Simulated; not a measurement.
Space group Fm-3m (No. 225). a = 6.504 Å, b = 6.504 Å, c = 6.504 Å, α = 90.00°, β = 90.00°, γ = 90.00°
| atom | site | symmetry | x | y | z |
| --- | --- | --- | --- | --- | --- |
| Li | 8c | -43m | 0.2500 | 0.7500 | 0.7500 |
| Li | 4b | m-3m | 0.5000 | 0.0000 | 0.0000 |
| Hg | 4a | m-3m | 0.0000 | 0.0000 | 0.0000 |

Equation of state of this Li3Hg structure (not necessarily the ground state), with shape and atoms relaxed at each volume where symmetry leaves them free. It has no gap at any of these volumes. Computed with DFT r2SCAN, scalar-relativistic, plane waves, PAW.

Settings: cutoff 500 eV, Γ-centred mesh 12×12×12 on the computed 4-atom cell, Gaussian smearing of 0.10 eV; no spin polarisation.

| V (Å³/atom) | E − E(largest V) (meV/atom) | P (GPa) |
| --- | --- | --- |
| 16.161 | 1.21 | 1.90 |
| 16.677 | -3.21 | 0.88 |
| 17.192 | -4.61 | 0.01 |
| 17.708 | -3.42 | -0.74 |
| 18.224 | 0.00 | -1.38 |

Q: Fit a third-order Birch–Murnaghan equation to E(V).

A: V0 = 17.20 Å³/atom, B0 = 27 GPa, B0' = 4.1.

Spin-orbit coupling is left out, which matters for the bands of heavy elements.

Wall times with 4 atoms in the input, where recorded: r2SCAN single point (4 runs), 13 to 15 s each; r2SCAN cell relaxation, 42 s. They ran on one thread (processor not recorded). This isn't a like-for-like benchmark. The program was a development build.
